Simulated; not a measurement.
# CuPd: the effect of functional

CuPd:

```xyz
2
Lattice="1.3455 0.7768 4.1906 -1.3455 0.7768 4.1906 0.0000 -1.5536 4.1906" Properties=species:S:1:pos:R:3 pbc="T T T"
Pd    0.0000    0.0000    6.2860
Cu    0.0000    0.0000    0.0000
```

The cell comes from a database or a generator and needn't be the stable form of this composition.

The cell isn't the ideal one: volume scaled by 0.98.

Alike in all runs:

```yaml
Program: an electronic-structure code
Task: single point
Potentials_or_basis: all-electron LAPW, scalar-relativistic
Cutoff: 291 eV (chosen from the basis error)
Basis_error_allowed: 0.001 eV/atom
k_mesh: 11 × 11 × 11
Occupations: fermi-dirac, width 0.05 eV
Spin: no spin polarisation
```

| functional | pressure (GPa) |
| --- | --- |
| LDA | ? |
| PBEsol | -0.5 |
| r2SCAN | 3.0 |

What does the run with functional LDA give?

Pressure -6.6 GPa.

Wall-clock times with 2 atoms in the input: LDA single point, 47 s; PBEsol single point, 55 s; r2SCAN single point, 55 s. They ran on one thread of Intel Xeon at 2.7 GHz. Each time covers all that its run computed. The hosts were shared with other jobs. The program was a development build.
